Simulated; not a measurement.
Runs of the program on TiSeS. It takes space group P3m1 (No. 156, trigonal). Conventional cell: a = 3.488 Å, b = 3.488 Å, c = 6.182 Å, α = 90.00°, β = 90.00°, γ = 120.00°. Se (site symmetry 3m) has 3 Ti at 2.57 Å as nearest neighbours. Ti (site symmetry 3m) has 3 S at 2.41 Å and 3 Se at 2.57 Å as nearest neighbours. S (site symmetry 3m) is surrounded by 3 Ti at 2.41 Å. The cell comes from a database or a generator and needn't be the stable form of this composition.

```tsv
task	level	cell	k mesh	gap on the mesh (eV)	pressure (GPa)	relaxed volume (Å³/atom)	largest force (eV/Å)
relaxation of cell and atoms	PBEsol	relaxed	9 × 9 × 5	none	0.0	(a)	-
density of states	PBEsol	as given	8 × 8 × 4	none	-2.8	-	0.16
relaxation of cell and atoms	PBEsol+D4	relaxed	9 × 9 × 5	none	0.0	18.73	-
single point	PBE0	as given	6 × 6 × 4	0.88	-	-	(b)
relaxation of cell and atoms	LDA	relaxed	9 × 9 × 5	none	0.0	18.61	-
```

Alike in all rows: potentials or basis built-in PAW; no spin polarisation; cutoff (eV) 420; smearing fermi-dirac 0.05 eV.

**Question.** Estimate the missing entries.

**Answer.** (a) 19.71; (b) 0.29.

Caveats: the PAW data sets come from PBE, with cores solved anew for the run's functional, which leaves a small shift of forces and pressure; the plane-wave basis is chosen anew once the cell has moved, so the energies of steps on either side of that aren't comparable (some runs); this functional lacks dispersion, which binds the layers, so the pressure and a relaxed spacing across them are unreliable (some runs); the density of states is complete only up to the lowest level of the last band computed (some runs).

A k mesh can miss the band edges, and the runs leave out spin-orbit coupling on Se.

A gap of «none» marks a metal or a gap under the smearing width.

Not every run made on this cell is shown here.

Run times: 5 timed runs behind this (inputs of 3 atoms) took 6.2 s to 2.4 min of wall time each (median 25 s), on 2 threads of various AMD EPYC, Arm Neoverse and Intel Xeon processors, plus one NVIDIA H100 GPU for one of the runs. Of these: PBEsol cell relaxation, 24 s on 2 threads; PBEsol+D4 cell relaxation, 25 s on 2 threads; LDA cell relaxation, 61 s on 2 threads; PBE0 single point, 2.4 min on one NVIDIA H100 GPU, with 2 threads. Each time covers all that its run computed. The hosts were shared, so the times are rough. The program was a development build.
